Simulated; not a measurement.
# LaAs (Fm-3m): convergence with xc grid

Aim: find how far xc grid must go before the results for LaAs settle, at LDA. This setting moves, with any that are tied to it; all else stays.

All numbers are computed with an electronic-structure code; they aren't measurements. Logs are shortened: lines on timing, memory, paths and dates and some standing lists are left out, and cuts for length are marked.

## Step 1: The structure

Symmetry: Fm-3m, No. 225, cubic system. The conventional cell has a = 6.151 Å, b = 6.151 Å, c = 6.151 Å, α = 90.00°, β = 90.00°, γ = 90.00°. La (site symmetry m-3m) has 6 As at 3.08 Å as nearest neighbours. Around As (site symmetry m-3m) lie 6 La at 3.08 Å.

## Step 2: With xc grid 1

input.yaml

```yaml
crystal:
  lattice:
    - [0.0, 3.0755, 3.0755]
    - [3.0755, 0.0, 3.0755]
    - [3.0755, 3.0755, 0.0]
  atoms:
    - { symbol: La, position: [0.5, 0.5, 0.5] }
    - { symbol: As, position: [0.0, 0.0, 0.0] }
hamiltonian:
  xc: lda
  pseudopotentials: { kind: paw }
kpoints:
  mp_grid: { grid: [6, 6, 6] }
scf:
  occupations: { method: methfessel_paxton, width: 0.1 }
output:
  forces: true
  stress: true
  eigenvalues: true
basis:
  xc_grid: 1
```

Potentials or basis: built-in PAW.

Launch:

```bash
$ dft run input.yaml --threads 2 --pin off --max-ram 5632MiB --backend cpu --events-out ev --progress --plain --runs-dir out
```

The log of the run:

```text
Warning: RAYON_NUM_THREADS=2 ignored (pool sized by the plan → 2); use --threads N
Engine: dft, aarch64-unknown-linux-gnu
Pseudopotentials: kind: paw
Pseudopotential: La, paw, valence charge 11, recommended cutoff 420 eV (normal), La.paw
Pseudopotential: As, paw, valence charge 15, recommended cutoff 420 eV (normal), As.paw
Functional definition: SPW92
  exchange = slater_x
  correlation = pw_c
Crystal: 2 atoms, lattice volume = 58.180 Å³
Basis set: ecut = 420 eV, 1139 PW (Γ)
Bands: 17, of which v1, the nominal top of the filled ones, is band 13 counted from 1 (12 counted from 0)
Symmetry: 48 space group operations
Space group: Fm-3m (ITA 225), of the structure as read, at distance tolerance 3.9e-5 Å
k-points: 16 of 216
Non-local potential: La, projectors of the file, l = 0: 3, l = 1: 2, l = 2: 2, l = 3: 3
Non-local potential: As, projectors of the file, l = 0: 2, l = 1: 2, l = 2: 3, l = 3: 1
PAW form: soft (Blöchl's): semilocal exchange-correlation on the pseudo side does not see the compensation charge
PAW frozen core: La, regenerated for the run's functional, and the local potential with it (the file was generated under x = pbe(κ = 0.804, μ = 0.2195149727645171), c = pbe(β = 0.06672455060314922))
PAW frozen core: As, regenerated for the run's functional, and the local potential with it (the file was generated under x = pbe(κ = 0.804, μ = 0.2195149727645171), c = pbe(β = 0.06672455060314922))
PAW one-centre angular grid: La, 590 points (default); XC on 64 Gauss nodes
PAW one-centre angular grid: As, 590 points (default); XC on 64 Gauss nodes
Initial density: superposition of atomic densities (neutral atoms: chi_scale 0, normalization atom), corrected by the library's trained network
Initial wavefunctions: pseudopotential atomic-orbital guess
Functional: x = slater, c = lda
SCF iter   1: F=—  HF=-10852.867479 eV  |F-HF|=—  |Δ(HF+E_count)|=         —  Δρ=4.22e-3  dr2=5.44e-3  ethr=1.77e-3  ⟨swp⟩=4.0  Hψ=1107  notcnv=0
preconditioner: auto → none  [insulator: Δε(μ)=0.234 eV  Ē_g=10.835 eV  σ=0.100 eV  W_gap=0.84  n_scr=14 (ndim 8)  ℏωp=18.2 eV  f_vac=0.000  D(μ)=0.31/eV (n_scr^D=0)  ε∞_Penn≈3.8]
SCF iter   2: F=—  HF=-10852.865265 eV  |F-HF|=—  |Δ(HF+E_count)|=   2.21e-3  S|Δr|=    0.00e0  Δρ=1.69e-3  dr2=8.54e-4  ethr=2.09e-5  ⟨swp⟩=2.0  Hψ=592  notcnv=0
SCF iter   3: F=—  HF=-10852.865254 eV  |F-HF|=—  |Δ(HF+E_count)|=   1.08e-5  S|Δr|=    0.00e0  Δρ=7.71e-4  dr2=3.09e-4  ethr=3.28e-6  ⟨swp⟩=2.0  Hψ=518  notcnv=0
SCF iter   4: F=—  HF=-10852.865184 eV  |F-HF|=—  |Δ(HF+E_count)|=   7.07e-5  S|Δr|=    0.00e0  Δρ=2.48e-4  dr2=1.97e-5  ethr=1.19e-6  ⟨swp⟩=2.4  Hψ=400  notcnv=0
SCF iter   5: F=—  HF=-10852.865183 eV  |F-HF|=—  |Δ(HF+E_count)|=   1.54e-7  S|Δr|=    0.00e0  Δρ=2.47e-5  dr2=2.53e-7  ethr=7.56e-8  ⟨swp⟩=1.9  Hψ=316  notcnv=0
SCF iter   6: F=-10852.865183 eV  HF=-10852.865183 eV  |F-HF|=1.48e-9  |Δ(HF+E_count)|=   2.95e-8  S|Δr|=    0.00e0  Δρ=5.68e-6  dr2=9.62e-9  ethr=3.85e-10  ⟨swp⟩=6.2  Hψ=1291  notcnv=0
SCF 1 converged in 6 iterations: F = -10852.865183 eV  dr2 = 9.62e-9
SCF converged after 6 iterations
Stability not checked: this state was not tested for a lower state beside it, because cold or Methfessel-Paxton smearing, or corrected tetrahedra, fill the levels in a way that the test cannot read (fill_not_monotonic; see scf.lower_state_search)
Free energy (F): -10852.865183 eV
Harris-Foulkes:  -10852.865183 eV  (|F-HF|=1.48e-9)
Internal energy: -10852.866217 eV  (E = F + TS)
E sigma→0 (E₀):  -10852.865442 eV
Entropy (-TS):   0.001034 eV (0.517 meV/atom)
Fermi energy:    9.680354 eV
Step filling:    the computed levels leave a gap of 0.2708 eV = 2.7 smearing widths at the electron count; against every level under it full and every level over it empty, smearing changes F+E_penalty+E_count by +0.223 meV and its σ→0 estimate by -0.036 meV
--- Per-component energies (eV) ---
  E_band       = -274.518691
  E_kinetic    = 295.757641
  E_local      = -2247.187702  (includes V_loc(G=0)·N_el)
  E_nonlocal   = -565.844602
  E_hartree    = 1155.486352
  E_xc         = -217.697631
  E_vxc        = -227.475939  (∫ρ·V_xc dr)
  E_paw        = -6997.991079  (= ΣΔE_a)
  E_vpaw       = 159.256985  (= ΣTr[D̂ρ^β])
  E_aug_tail   = 0.000011  (compensation charges beyond the density's cutoff)
  E_ewald      = -2277.787155
  E_core_change = 2.397946  (= ΣΔE_core)
  E_smearing   = 0.001034  (= −TS)
  E_closure    = -0.000000  (closes the sum)
  Σ components = -10852.865183   (vs F -10852.865183, Δ=0.00e0)
--- Forces (eV/Å), atoms counted from 1 ---
  atom   1  La     0.00000000    -0.00000000    -0.00000000
  atom   2  As    -0.00000000     0.00000000    -0.00000000
  max |Σ_I F_I| component: 8.68e-30 eV/Å
--- Stress (GPa, compression-positive) ---
       -2.866873       0.000000      -0.000000
       -0.000000      -2.866873      -0.000000
       -0.000000      -0.000000      -2.866873
  P = ⅓ Tr σ = -2.8669 GPa (-28.669 kbar)
--- Band table (eV; the first three rows and the last of 16) ---
  k-point 0: bands = ["-24.4095", "-24.4095", "-24.3977", "-24.3977", "-24.3977", "-22.3735", "-5.8734", "-5.8734", "-5.8734", "-0.2313", "9.7870", "9.7870", "9.7870", "11.3023", "11.3023", "11.3023", "11.9359"]
  k-point 1: bands = ["-24.4095", "-24.4095", "-24.3977", "-24.3976", "-24.3976", "-22.3640", "-6.0424", "-5.8818", "-5.8818", "0.0883", "8.6153", "9.1152", "9.1152", "11.2803", "11.6020", "11.6020", "12.2003"]
  k-point 2: bands = ["-24.4096", "-24.4096", "-24.3976", "-24.3975", "-24.3975", "-22.3450", "-6.3454", "-5.8985", "-5.8985", "0.7403", "7.1269", "8.2966", "8.2966", "11.5516", "11.9893", "11.9893", "12.3101"]
  k-point 15: bands = ["-24.4135", "-24.4094", "-24.3977", "-24.3973", "-24.3971", "-22.3183", "-6.2313", "-6.1046", "-6.0792", "0.3907", "8.2816", "8.5423", "8.6958", "10.9892", "12.0168", "12.2105", "12.2499"]
```

Run time: 0.72 s. Hardware: 2 threads of Arm Neoverse V1, shared host; peak memory 0.31 GiB.

Results:

| Quantity | Value |
| --- | --- |
| Free energy | -10852.8652 eV |
| Pressure | -2.9 GPa |
| Band gap on the k mesh | none (metal or under the smearing width) |

## Step 3: With xc grid 2

input.yaml: that of step 2 with these lines changed.

```diff
@@ -20,2 +20,2 @@
 basis:
-  xc_grid: 1
+  xc_grid: 2
```

Potentials or basis: built-in PAW.

Launch:

```bash
$ dft run input.yaml --threads 2 --pin off --max-ram 5632MiB --backend cpu --events-out ev --progress --plain --runs-dir out
```

Wall time 0.75 s (2 threads of Arm Neoverse V1, shared host); peak memory 0.31 GiB.

What came out:

```yaml
Free_energy: -10852.8652 eV
Pressure: -2.9 GPa
Band_gap_on_the_k_mesh: none (metal or under the smearing width)
```

## Step 4: With xc grid 3

input.yaml: that of step 3 with these lines changed.

```diff
@@ -20,2 +20,2 @@
 basis:
-  xc_grid: 2
+  xc_grid: 3
```

Launch:

```bash
$ dft run input.yaml --threads 2 --pin off --max-ram 5632MiB --backend cpu --events-out ev --progress --plain --runs-dir out
```

It took 0.76 s on 2 threads of Arm Neoverse V1, shared host; peak memory 0.31 GiB.

The run converged. Its results:

| Quantity | Value |
| --- | --- |
| Free energy | -10852.8652 eV |
| Pressure | -2.9 GPa |
| Band gap on the k mesh | none (metal or under the smearing width) |

## Step 5: With xc grid 4

input.yaml: that of step 4 with these lines changed.

```diff
@@ -20,2 +20,2 @@
 basis:
-  xc_grid: 3
+  xc_grid: 4
```

Launch:

```bash
$ dft run input.yaml --threads 2 --pin off --max-ram 5632MiB --backend cpu --events-out ev --progress --plain --runs-dir out
```

Run time: 0.8 s. Hardware: 2 threads of Arm Neoverse V1, shared host; peak memory 0.33 GiB.

Results (log left out):

```
Free energy            : -10852.8652 eV
Pressure               : -2.9 GPa
Band gap on the k mesh : none (metal or under the smearing width)
```

## Step 6: With xc grid 5

input.yaml: that of step 5 with these lines changed.

```diff
@@ -20,2 +20,2 @@
 basis:
-  xc_grid: 4
+  xc_grid: 5
```

Potentials or basis: built-in PAW.

Launch:

```bash
$ dft run input.yaml --threads 2 --pin off --max-ram 5632MiB --backend cpu --events-out ev --progress --plain --runs-dir out
```

Wall time 0.86 s (2 threads of Arm Neoverse V1, shared host); peak memory 0.36 GiB.

The run converged. Its results:

- Free energy: -10852.8652 eV
- Pressure: -2.9 GPa
- Band gap on the k mesh: none (metal or under the smearing width)

## Step 7: Summary

```csv
xc grid,"energy less the tightest run, at zero smearing (meV/atom)",SCF cycles,CPU time (s),peak memory (GiB)
1,0.00,6,1.3,0.31
2,0.00,6,1.3,0.31
3,0.00,6,1.3,0.31
4,0.00,6,1.4,0.33
5,0.00,6,1.5,0.36
```

Against the tightest run, the energy stays within 1 meV/atom from 1 on. The tightest run that finished is the yardstick and may itself not be fully converged.

Caveats: the PAW data sets come from PBE, with cores solved anew for the run's functional, which leaves a small shift of forces and pressure.
